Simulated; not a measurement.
**How the functional moves the response of AlP (F-43m) (r²SCAN, PBEsol and LDA)**

```
Al P
1.0
     0.00000    2.73922    2.73922
     2.73922    0.00000    2.73922
     2.73922    2.73922    0.00000
Al P
1 1
Cartesian
  0.0000 0.0000 0.0000
  4.1088 4.1088 4.1088
```

This cell (20.55 Å³ an atom) was relaxed by PAW under r²SCAN, and each functional gets its own cell relaxed so. Quantity: Kohn-Sham band edges (generalised Kohn-Sham for r²SCAN; the gap between refined extrema, the direct gap on the fine mesh).

Runs: (1) r²SCAN, all-electron LAPW, scalar-relativistic; k mesh 8×8×8, fixed occupations, basis error target 1 meV/atom. (2) PBEsol, all-electron LAPW, scalar-relativistic; k mesh 8×8×8, fixed occupations, basis error target 1 meV/atom. (3) LDA, all-electron LAPW, scalar-relativistic; k mesh 8×8×8, fixed occupations, basis error target 1 meV/atom.

Under r²SCAN: gap = 1.92 eV, least direct gap = 3.90 eV, electron conductivity mass = 0.320 mₑ, ε∞ without local fields (PAW) = 7.65.

Q: Which way does PBEsol move the volume, and by how much?

A: a = 5.470 Å, 20.46 Å³ an atom: 0.4 % smaller.

Q: What does PBEsol give for these quantities?

A: 

| quantity | r²SCAN | PBEsol | change |
| --- | --- | --- | --- |
| gap | 1.92 eV | 1.45 eV | -25 % |
| least direct gap | 3.90 eV | 3.15 eV | -19 % |
| electron conductivity mass | 0.320 mₑ | 0.314 mₑ | -2 % |
| ε∞ without local fields (PAW) | 7.65 | 9.03 | +18 % |

Q: Which way does LDA move the volume, and by how much?

A: a = 5.434 Å, 20.06 Å³ an atom: 2.4 % smaller.

Q: What does LDA give for these quantities?

A: 

| quantity | r²SCAN | LDA | change |
| --- | --- | --- | --- |
| gap | 1.92 eV | 1.42 eV | -26 % |
| least direct gap | 3.90 eV | 3.22 eV | -17 % |
| electron conductivity mass | 0.320 mₑ | 0.313 mₑ | -2 % |
| ε∞ without local fields (PAW) | 7.65 | 9.10 | +19 % |

Limits of these numbers: semilocal gaps are low, and light masses and ε∞ follow the gap.

Run times: 9 timed runs behind this (inputs of 2 atoms) needed 2.8 to 23 s of wall time each (median 12 s), on one thread of Arm Neoverse V2 or Intel Xeon 6975P-C (Granite Rapids). Among them: PBEsol band structure (2 runs), 11 to 12 s each; r2SCAN band structure (2 runs), 14 to 18 s each; LDA band structure (2 runs), 19 to 23 s each. Launch command: `dft run input.yaml --threads 1 --pin off --max-ram 3072MiB --backend cpu --events-out ev --progress --plain --runs-dir out`. The times give a sense of scale, and aren't a controlled comparison. The hosts were shared, and the program was a development build.
